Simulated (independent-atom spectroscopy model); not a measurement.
# Ion backscattering of BaMoP₂O₈

Material: BaMoP₂O₈, density 4.166 g/cm³ (from a cell in the Crystallography Open Database). Simulated ion backscattering from a thin film (Rutherford cross sections with L'Ecuyer screening, mean atomic weights, no energy loss or resonances); ideal resolution, and atoms about as light as the ion give no peak.

Input settings:

```yaml
task: "rbs"
elements: ["Ba", "Mo", "P", "O"]
counts: [1, 1, 2, 8]
density: 4.166   # g/cm^3
ion: "He"
ion_energy: 2.0   # MeV
scattering_angle: 170   # deg
```

Conditions: 2 MeV ⁴He ions, scattering angle 170°.

```tsv
energy (keV)	assignment	relative intensity	kinematic factor	cross section (b/sr)
725	O	14.5	0.3625	0.0741
1194	P	14.0	0.5970	0.286
1695	Mo	56.3	0.8473	2.30
1781	Ba	100.0	0.8907	4.08
```
